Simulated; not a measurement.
**4 guesses for InSe and where they end**

Computed with DFT PBE, scalar-relativistic, plane waves, PAW. All cells share a 420 eV cutoff and Γ-centred k meshes spaced at most about 0.3 Å⁻¹ (about 0.25 or finer for metals, 2π included). No spin polarisation in the final relaxations.

Each guess was relaxed in cell and atoms at zero pressure, within the symmetry of its start. Temperature and zero-point effects are left out. Coordination counts Se atoms around In (those within 1.25 times the shortest such distance or 1.15 times the sum of covalent radii, 1.27 where that leaves under three; a plus sign parts nearer from farther groups; the shortest distance is added where it exceeds 1.18 times the sum of covalent radii).

| guess | made from | start group | V start (Å³/atom) | end group | V end (Å³/atom) | coordination at the end | gap on mesh (eV) | E over the lowest end (meV/atom) |
| --- | --- | --- | --- | --- | --- | --- | --- | --- |
| 1 | random cell | Fd-3m | 30.1 | ? | ? | ? | ? | ? |
| 2 | WN type | Fm-3m | 21.8 | Fm-3m (rock salt) | 26.0 | In 6 | 0 | 91 |
| 3 | a cell from COD that may be a prediction | R3m | 28.8 | R3m | 33.3 | In 3 | 0.70 | 0 |
| 4 | a cell as deposited in COD | P6_3/mmc | 30.1 | P6_3/mmc | 33.8 | In 3 | 0.80 | 0 |

Guess 1 as it starts:

```cif
data_structure
_symmetry_space_group_name_H-M 'Fd-3m:1'
_symmetry_Int_Tables_number 227
_cell_length_a 7.8354
_cell_length_b 7.8354
_cell_length_c 7.8354
_cell_angle_alpha 90.000
_cell_angle_beta 90.000
_cell_angle_gamma 90.000
_cell_volume 481.04
loop_
_atom_site_label
_atom_site_type_symbol
_atom_site_symmetry_multiplicity
_atom_site_Wyckoff_symbol
_atom_site_fract_x
_atom_site_fract_y
_atom_site_fract_z
_atom_site_occupancy
In1 In 8 a 0.25000 0.25000 0.25000 1
Se1 Se 8 b 0.25000 0.75000 0.25000 1
```

Problem. Predict the end of this guess and its energy over the lowest end.

Solution. It ends in In and Se ordered on bcc sites, space group Fd-3m (No. 227), with a = 7.359 Å, 24.9 Å³/atom and no gap. It lies 0.60 eV/atom over the lowest end, above guess 2 and so the highest of the set. Counting Se atoms around In, this end has In 4+6 from 3.2 Å and the lowest (guess 4) has In 3.

```
In Se
1.0
     0.00000    3.67960    3.67960
     3.67960    0.00000    3.67960
     3.67960    3.67960    0.00000
In Se
2 2
Cartesian
  5.5194 5.5194 5.5194
  3.6796 3.6796 3.6796
  1.8398 1.8398 1.8398
  0.0000 0.0000 0.0000
```

Energies over the elements count from the elements' standard structures at the same level, with no fitted energy shifts.

Problem. Is the lowest end bound against the elements?

Solution. Yes: its formation energy is −0.526 eV/atom. Whether it is stable depends on the other phases of the system, which aren't compared here.

For metals, differences of a few meV/atom aren't resolved. Weakly bound directions are ill-defined at this level, which has no dispersion term (P6_3/mmc, R3m), and this can change margins and order among such cells. Kohn–Sham gaps at this level usually fall short of measured ones. In Fm-3m an odd number of electrons in the primitive cell allows no gap without spin; a larger cell or a magnetic state could open one. A magnetic state wasn't ruled out in cells without spin, among them Fd-3m. The reference form of Se is held partly by dispersion forces, which this level lacks. Cells relaxed within their symmetry can be saddle points. Some structure types and database cells were kept out of the candidates from the start, so a known form may be missing.

The two layered ends are level in energy at the printed precision, while rock salt lies 91 meV/atom higher and the Fd-3m end 0.60 eV/atom higher. The main reason is probably the formal In(II) state, which leaves one 5s electron per indium. In layered InSe these electrons pair in In–In bonds inside Se–In–In–Se sheets, so each indium has three Se neighbours and one In, and a gap opens. Rock salt offers only equivalent In sites without such pairs, and it stays metallic. The Fd-3m order does place like atoms next to each other, but it also forces Se against Se and stretches the In–Se contacts to 3.2 Å, well beyond a normal bond, which suggests why it fares worst.

The near tie of the layered forms fits polytypes that share the same sheet and differ mainly in stacking, so it doesn't single out a ground state. Rock salt is much denser, at 26.0 Å³/atom against 33.3 and 33.8, so compression should favour it over the layered forms, though no transition pressure follows from these energies alone.

Cost: 4 of the runs behind this (PBE cell relaxation; inputs of 2 to 8 atoms) took 32 s to 3.2 min of wall time each, on one thread of Intel Xeon Platinum 8375C (Ice Lake). Launch command: `dft run input.yaml --threads 1 --pin off --max-ram 2560MiB --backend cpu --events-out ev --progress --plain --runs-dir out`. The hosts were shared, so the times are rough. The program was a development build.
